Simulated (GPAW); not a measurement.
# TiAs (P6_3/mmc) in GPAW: equation of state with LDA

Aim: the equation of state of TiAs with LDA.

Everything below comes from runs of GPAW 26.7.0. Logs are shortened: lines on timing, memory, paths and dates and some standing lists are left out, and cuts for length are marked. The log counts tension as positive stress, the text compression.

### 1 The structure

It takes space group P6_3/mmc (No. 194, hexagonal). The conventional cell has a = 3.650 Å, b = 3.650 Å, c = 12.300 Å, α = 90.00°, β = 90.00°, γ = 120.00°. As (site symmetry -6m2) is surrounded by 6 Ti at 2.61 Å. As (site symmetry -3m) is surrounded by 6 Ti at 2.61 Å. Ti (site symmetry 3m) has 6 As at 2.61 Å as nearest neighbours.

### 2 Equation of state, LDA

File run.py:

```python
from ase import Atoms
from ase.eos import EquationOfState
from ase.io import Trajectory
from ase.units import GPa
from gpaw import GPAW, PW

atoms = Atoms(['As', 'As', 'As', 'As', 'Ti', 'Ti', 'Ti', 'Ti'],
              cell=[[3.65, 0.0, 0.0],
                    [-1.825, 3.1609927238, 0.0],
                    [0.0, 0.0, 12.3]],
              scaled_positions=[[0.6666666667, 0.3333333333, 0.25],
                                [0.3333333333, 0.6666666667, 0.75],
                                [0.0, 0.0, 0.5],
                                [0.0, 0.0, 0.0],
                                [0.6666666667, 0.3333333333, 0.875],
                                [0.3333333333, 0.6666666667, 0.375],
                                [0.6666666667, 0.3333333333, 0.625],
                                [0.3333333333, 0.6666666667, 0.125]],
              pbc=True)

traj = Trajectory('eos.traj', 'w')
volumes, energies = [], []
for x in [0.94, 0.96, 0.98, 1.0, 1.02, 1.04, 1.06]:
    a = atoms.copy()
    a.set_cell(atoms.cell * x**(1 / 3), scale_atoms=True)
    calc = GPAW(mode=PW(600),
                xc='LDA',
                kpts={'size': (6, 6, 2), 'gamma': True},
                occupations={'name': 'fermi-dirac', 'width': 0.05},
                nbands=61,
                convergence={'density': 1e-05, 'energy': 1e-05},
                maxiter=150,
                txt=f'eos-{x:.2f}.txt')
    a.calc = calc
    energies.append(a.get_potential_energy(force_consistent=True))
    volumes.append(a.get_volume())
    p = -a.get_stress()[:3].mean() / GPa
    calc.write(f'eos-{x:.2f}.gpw')
    traj.write(a)
    print(f'{x:.2f} {volumes[-1]:10.4f} A^3 {energies[-1]:14.6f} eV {p:9.3f} GPa', flush=True)

v0, e0, B = EquationOfState(volumes, energies, eos='birchmurnaghan').fit()
print(f'V0 = {v0:.4f} A^3, E0 = {e0:.6f} eV, B0 = {B / GPa:.2f} GPa')
```

Potentials or basis: the program's PAW data sets (release 1.2.1) made for this functional, pw.

On the command line:

```bash
OMP_NUM_THREADS=1 python run.py
```

The log of the run:

```text
__  _  _
 | _ |_)|_||  |
 |__||  | ||/\| - 26.7.0

Input parameters:
  mode=PW(ecut=600.0),
  convergence={'density': 1e-05, 'energy': 1e-05},
  kpts=MonkhorstPack(size=(6, 6, 2), gamma=True),
  maxiter=150,
  nbands=61,
  occupations=Occupations(name='fermi-dirac', width=0.05),
  xc=XC(name='LDA')

Diagonalizing LCAO Hamiltonian
Converting LCAO to pw mode

            Ti

         As

            Ti

       AsTi

            As
         Ti

       As

Atoms  # Å, Bohr magnetons
|   | symbol |         x |        y |         z |    initial magnetic moments |
|---|--------|-----------|----------|-----------|-----------------------------|
| 0 |     As |  1.787745 | 1.032155 |  3.012227 | ( 0.0000,  0.0000,  0.0000) |
| 1 |     As | -0.000000 | 2.064310 |  9.036682 | ( 0.0000,  0.0000,  0.0000) |
| 2 |     As |  0.000000 | 0.000000 |  6.024455 | ( 0.0000,  0.0000,  0.0000) |
| 3 |     As |  0.000000 | 0.000000 |  0.000000 | ( 0.0000,  0.0000,  0.0000) |
| 4 |     Ti |  1.787745 | 1.032155 | 10.542795 | ( 0.0000,  0.0000,  0.0000) |
| 5 |     Ti | -0.000000 | 2.064310 |  4.518341 | ( 0.0000,  0.0000,  0.0000) |
| 6 |     Ti |  1.787745 | 1.032155 |  7.530568 | ( 0.0000,  0.0000,  0.0000) |
| 7 |     Ti | -0.000000 | 2.064310 |  1.506114 | ( 0.0000,  0.0000,  0.0000) |

Unit cell  # Å
| periodic |         x |        y |         z |   lengths |     angles |
|----------|-----------|----------|-----------|-----------|------------|
|      yes |  3.575489 | 0.000000 |  0.000000 |  3.575489 |  90.000000 |
|      yes | -1.787745 | 3.096465 |  0.000000 |  3.575489 |  90.000000 |
|      yes |  0.000000 | 0.000000 | 12.048909 | 12.048909 | 120.000000 |

Number of symmetries: 12
Symmetry operations  # r_c * U_cc + t_c -> r_c
|    | kind |            matrix            |
|----|------|------------------------------|
|  0 |  σ   |  1, 1, 0,  0,-1, 0,  0, 0, 1 |
|  1 |  S6  |  1, 1, 0, -1, 0, 0,  0, 0,-1 |
|  2 |  E   |  1, 0, 0,  0, 1, 0,  0, 0, 1 |
|  3 |  C2  |  1, 0, 0, -1,-1, 0,  0, 0,-1 |
|  4 |  C2  |  0, 1, 0,  1, 0, 0,  0, 0,-1 |
|  5 |  C3  |  0, 1, 0, -1,-1, 0,  0, 0, 1 |
|  6 |  S6  |  0,-1, 0,  1, 1, 0,  0, 0,-1 |
|  7 |  σ   |  0,-1, 0, -1, 0, 0,  0, 0, 1 |
|  8 |  σ   | -1, 0, 0,  1, 1, 0,  0, 0, 1 |
|  9 |  i   | -1, 0, 0,  0,-1, 0,  0, 0,-1 |
| 10 |  C3  | -1,-1, 0,  1, 0, 0,  0, 0, 1 |
| 11 |  C2  | -1,-1, 0,  0, 1, 0,  0, 0,-1 |

BZ-sampling:
  Number of BZ points: 72
  Number of IBZ points: 14

  Monkhorst-Pack size: [6, 6, 2]
  Monkhorst-Pack shift: [0.08333333333333333, 0.08333333333333333, 0.25]

K-points  # in reciprocal-cell coordinates
|     |                                coordinates |     weight |
|-----|--------------------------------------------|------------|
|   0 | (  0.00000000,   0.00000000,   0.00000000) | 0.01388889 |
|   1 | (  0.00000000,   0.00000000,   0.50000000) | 0.01388889 |
|   2 | (  0.16666667,   0.00000000,   0.00000000) | 0.08333333 |
|   3 | (  0.16666667,   0.00000000,   0.50000000) | 0.08333333 |
|   4 | (  0.33333333,  -0.16666667,   0.00000000) | 0.08333333 |
|   5 | (  0.33333333,  -0.16666667,   0.50000000) | 0.08333333 |
|   6 | (  0.33333333,   0.00000000,   0.00000000) | 0.08333333 |
|   7 | (  0.33333333,   0.00000000,   0.50000000) | 0.08333333 |
|   8 | (  0.33333333,   0.33333333,   0.00000000) | 0.02777778 |
|   9 | (  0.33333333,   0.33333333,   0.50000000) | 0.02777778 |
| ... |                                            |            |
|  13 | (  0.50000000,   0.50000000,   0.50000000) | 0.04166667 |

Plane wave coefficients: 4488
Cutoff: 600.0 eV

Spin-components: 1 (collinear spins)
Bands:           61
Projectors:      44
Spin-degeneracy: 2
Datatype:        complex128

Parallelization:
  kpt:    1
  domain: 1
  band:   1

Density:
  Valence electrons: 68.0
  Components: 1
  Grid points: [21 21 70]
  Charge: 0.0  # |e|

Potential:
  Grid points: [21 21 70]

species:
  As:
    name:    Arsenic
    Z:       33.0
    valence: 5
    core:    28
    charge:  0.0  # [|e|]
    compensation charges:
      type: gauss
      rc: 0.33  # [Å]
      lmax: 2
    cutoffs:
      filter: 1.87  # [Å]
      core: 2.96  # [Å]
    projectors
    | kind |    occ | energy [eV] | rcut [Å] |
    |------|--------|-------------|----------|
    |   4s |  2.000 |     -14.691 |    1.058 |
    |   4p |  3.000 |      -5.342 |    1.058 |
    |    s |        |      12.520 |    1.058 |
    |    p |        |      21.869 |    1.058 |
    |    d |        |       0.000 |    1.058 |

    Using partial waves for As as LCAO basis

  Ti:
    name:    Titanium
    Z:       22.0
    valence: 12
    core:    10
    charge:  0.0  # [|e|]
    compensation charges:
      type: gauss
      rc: 0.38  # [Å]
      lmax: 2
    cutoffs:
      filter: 2.23  # [Å]
      core: 1.02  # [Å]
    projectors
    | kind |    occ | energy [eV] | rcut [Å] |
    |------|--------|-------------|----------|
    |   3s |  2.000 |     -62.257 |    1.270 |
    |   4s |  2.000 |      -4.593 |    1.270 |
    |   3p |  6.000 |     -38.791 |    1.058 |
    |   4p |  0.000 |      -1.536 |    1.058 |
    |   3d |  2.000 |      -4.463 |    1.058 |
    |    d |        |      22.748 |    1.058 |

    Using partial waves for Ti as LCAO basis

Reference energy: -338375.427533  # eV

eigensolver:
  PPCG
  Converge bands: occupied
  niter=2

density mixing:
  MSR1-Mixer
  Pratt-step length: 0.05
  Maximum mixing coefficient: 0.75
  Old densities: 10
  SVD Regularization: 0.005
  Good broyden scale: 1.0
  Trust region scale: 1.0
  Backstep threshold: 4.0
  History deletion threshold: 6.0
  Fourier metric: weight=20.0, sigma=0.015

occupation numbers:
  Fermi-Dirac:
    width: 0.0500  # eV

poisson solver:
  ecut: 4800.0  # eV

xc functional:
  name: None

convergence criteria:
- Maximum integral of absolute [dens]ity change: 1e-05 electrons / valence electron
- Maximum [total energy] change in last 3 cyles: 1e-05 eV / valence electron
- Maximum integral of absolute [eigenst]ate change: 4e-08 eV^2 / valence electron
maximum number of iterations: 150

SCF iterations
|iter     | |      energy | eigst |  dens |
|---------|-|-------------|-------|-------|
|iter:   1| |  -60.059100 | +0.30 |       |
|iter:   2| |  -59.861804 | -2.04 | -1.23 |
|iter:   3| |  -59.349890 | -1.58 | -1.29 |
|iter:   4| |  -59.344967 | -2.93 | -1.66 |
|iter:   5| |  -59.596054 | -2.67 | -1.98 |
|iter:   6| |  -59.349105 | -2.93 | -1.61 |
|iter:   7| |  -59.347863 | -4.52 | -2.49 |
|iter:   8| |  -59.347976 | -4.80 | -2.93 |
|iter:   9| |  -59.347977c| -5.89 | -3.69 |
|iter:  10| |  -59.347972c| -6.93 | -4.25 |
|iter:  11| |  -59.347972c| -7.51c| -4.78 |
|iter:  12| |  -59.347972c| -7.60c| -5.04c|

Converged in 12 steps
Energy contributions relative to reference atoms: (reference = -338375.427533)

Energy contributions:
  Kinetic:          95.797937
  Coulomb:         -88.044040
  Zero:             -0.194095
  External:          0.000000
  Xc:              -66.887356
  Entropy:          -0.040835
  Spinorbit:         0.000000
  ----------------------------
  Free energy:     -59.368390
  Extrapolated:    -59.347972

dipole moment: (-11.873368, -20.565276, -40.011648)  # |e|*Ang

Fermi level: 9.069
Eigenvalues  # (at kpt = [0.000, 0.000, 0.000])
| band index |      eig [eV] | occ [0-2] |
|------------|---------------|-----------|
|          0 |       -47.621 |     2.000 |
|        ... |               |           |
|         26 |         7.045 |     2.000 |
|         27 |         7.093 |     2.000 |
|         28 |         7.093 |     2.000 |
|         29 |         8.041 |     2.000 |
|         30 |         8.845 |     1.978 |
|         31 |         8.845 |     1.978 |
[... 8 lines left out ...]
|         40 |        10.141 |     0.000 |
|         41 |        10.141 |     0.000 |
|        ... |               |           |
|         60 |        19.132 |     0.000 |

No gap
No difference between direct/indirect transitions

Stress tensor  # eV/Ang^3
|         x |         y |         z |
|-----------|-----------|-----------|
|  0.012011 | -0.000000 |  0.000000 |
| -0.000000 |  0.012011 | -0.000000 |
|  0.000000 | -0.000000 |  0.012843 |

# Writing to eos-0.94.gpw (mode='')
```

Wall time 11 min (1 thread of Arm Neoverse V2, shared host); peak memory 0.55 GiB.

What came out:

```yaml
Equilibrium_volume: "16.49 Å³/atom (rough: see the caveat)"
Bulk_modulus_at_fixed_shape_and_positions: 138 GPa (rough)
```

Energy against volume, from the lowest point:
| volume (Å³/atom) | energy (meV/atom) |
| --- | --- |
| 16.675 | 0.00 |
| 17.030 | 6.37 |
| 17.384 | 18.16 |
| 17.739 | 34.96 |
| 18.094 | 56.24 |
| 18.449 | 81.37 |
| 18.803 | 110.07 |

Caveat: the minimum lies near or beyond the end of the volumes run; the cell was scaled at fixed shape and fractional positions, which overstates the stiffness of a crystal with free parameters, most of all of layers and chains.
